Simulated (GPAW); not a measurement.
The system is Bi.

```
Bi
1.0
    -1.98143    1.98143    1.98143
     1.98143   -1.98143    1.98143
     1.98143    1.98143   -1.98143
Bi
1
Direct
  0.00000 0.00000 0.00000
```

This isn't the form of Bi at room conditions, which is rhombohedral.

| Property | Result |
| --- | --- |
| Program | GPAW 26.7.0 |
| Task | relaxation of cell and atoms |
| Functional | PBEsol |
| Potentials or basis | PAW data sets generated in the run's folder for this functional |
| Cutoff | 600 eV |
| Basis | pw |
| k mesh | 9 × 9 × 9 |
| Occupations | fermi-dirac, width 0.05 eV |
| Spin | no spin polarisation |

At the start: pressure -2.1 GPa; volume 31.12 Å³/atom.

Task: Where does the relaxation end?

Result: Over 3 steps the energy falls by 7.2 meV/atom and the volume is 29.95 Å³/atom (-3.8 %); space group Im-3m (No. 229, to 0.05 Å).

The path:
```tsv
step	energy change (eV)	largest force (eV/Å)	pressure (GPa)	volume (Å³)
1	0.0000	0.0000	-2.08	31.12
2	-0.0053	0.0000	-1.16	30.58
3	-0.0072	0.0000	0.04	29.95
```

Final structure:
```
CELL_PARAMETERS angstrom
-1.95634 1.95634 1.95634
1.95634 -1.95634 1.95634
1.95634 1.95634 -1.95634
ATOMIC_POSITIONS crystal
Bi 0.00000 0.00000 0.00000
```

Caveat: the real-space grid changes only in steps as the cell moves.

The PBEsol cell relaxation behind this took 37 s (wall time) on one thread of Intel Xeon Platinum 8488C (Sapphire Rapids). The host was shared with other jobs, which can slow a run.
